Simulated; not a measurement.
Relaxing SrCd

Computed with DFT r2SCAN, scalar-relativistic, plane waves, PAW. (500 eV cutoff, 10×10×10 k-mesh, Gaussian smearing of 0.10 eV, no spin polarisation)

What was changed: relaxed at -2 GPa.

Command:

```bash
dft run input.yaml --threads 1 --pin off --max-ram 2560MiB --backend cpu --events-out ev --progress --plain --runs-dir out
```

Input:

```yaml
crystal:
  lattice:
    - [4.0703147119, 0.0, 0.0]
    - [0.0, 4.0703147119, 0.0]
    - [0.0, 0.0, 4.0703147119]
  atoms:
    - { symbol: Sr, position: [0.5, 0.5, 0.5] }
    - { symbol: Cd, position: [0.0, 0.0, 0.0] }
basis:
  ecutwfc: 500
kpoints:
  mp_grid: { grid: [10, 10, 10] }
hamiltonian:
  xc: r2scan
scf:
  occupations: { method: gaussian, width: 0.1 }
output:
  forces: true
  stress: true
  eigenvalues: true
relax:
  adjacent_minimum: "off"
  f_tol: 0.008
  max_steps: 50
  cell: { stress_tol: 0.08, p_target: -2.0 }
```

F is the free energy. Steps run on the plane waves of an earlier cell, but the last one, and at times one on the way, on a freshly chosen basis, so a repeated geometry can differ a little in energy. The relaxation lowers the enthalpy F + PV at the target pressure, so F itself can rise.

Steps:

| step | F − F(1) (eV) | largest force component (eV/Å) | V (Å³/atom) | P (GPa) |
| --- | --- | --- | --- | --- |
| 1 | 0.0000 | 0.000 | 33.717 | -0.49 |
| 2 | 0.0160 | 0.000 | 35.019 | -1.37 |
| 3 | 0.0371 | 0.000 | 36.014 | -1.93 |
| 4 | 0.0357 | 0.000 | 36.014 | -1.92 |

Relaxed structure:

```yaml
crystal:
  lattice:
    - [4.16071, 0.00000, 0.00000]
    - [0.00000, 4.16071, 0.00000]
    - [0.00000, 0.00000, 4.16071]
  atoms:
    - { symbol: Sr, position: [0.50000, 0.50000, 0.50000] }
    - { symbol: Cd, position: [0.00000, 0.00000, 0.00000] }
```

The structure is cubic, space group Pm-3m (No. 221). The conventional cell has a = 4.161 Å, b = 4.161 Å, c = 4.161 Å, α = 90.00°, β = 90.00°, γ = 90.00°. Sr (site symmetry m-3m) is surrounded by 8 Cd at 3.60 Å. Cd (site symmetry m-3m) has 8 Sr at 3.60 Å as nearest neighbours.

The run converged. The run took 41 s on 1 thread of Arm Neoverse V1 (shared host), peak memory 0.53 GiB.